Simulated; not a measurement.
EuMg2Sb2:

```
Eu Sb Mg
1.0
     4.69500    0.00000    0.00000
    -2.34750    4.06599    0.00000
     0.00000    0.00000    7.72400
Eu Sb Mg
1 2 2
Direct
  0.00000 0.00000 0.00000
  0.33333 0.66667 0.25290
  0.66667 0.33333 0.74710
  0.66667 0.33333 0.36920
  0.33333 0.66667 0.63080
```

Base run:

* Program: an electronic-structure code
* Functional: PBE0
* Potentials or basis: built-in PAW
* Cutoff: 420 eV (not typed: the program's choice for these potentials)
* k mesh: 4 × 4 × 4
* Occupations: fermi-dirac, width 0.05 eV
* Spin: collinear spin, ferromagnetic start
* Starting moments: [7.0, 0.0, 0.0, 0.0, 0.0] μB

Its results: band gap on the k mesh 1.50 eV, indirect (least direct gap 2.45 eV); pressure 0.5 GPa; net moment 7.00 μB per cell; site moments Eu +6.96; Sb -0.02; Mg -0.01 μB; largest force 0.078 eV/Å.

Q: The run is repeated on the same cell with these changes: functional from PBE0 to HSE06. What comes out?

A: Band gap on the k mesh 0.89 eV, indirect (least direct gap 1.83 eV); pressure 0.5 GPa; net moment 7.00 μB per cell; site moments Eu +6.96; Sb -0.02; Mg -0.01 μB; largest force 0.079 eV/Å.

Caveats: the magnetic or orbital state may not be the lowest; spin-orbit coupling is left out, which moves the levels of the heavy elements; a cell with one magnetic atom can't hold antiferromagnetic order, which such compounds often take; the PAW data sets come from PBE, with cores solved anew for the run's functional, which leaves a small shift of forces and pressure; the thresholds are loose for stress.

Wall times with 5 atoms in the input: PBE0 single point, 51 s; HSE06 band structure, 3 min. They ran on one NVIDIA H100 GPU, with 2 threads of AMD EPYC 7R13 (Zen 3). Each time covers all that its run computed. The hosts were shared with other jobs. The program was a development build.
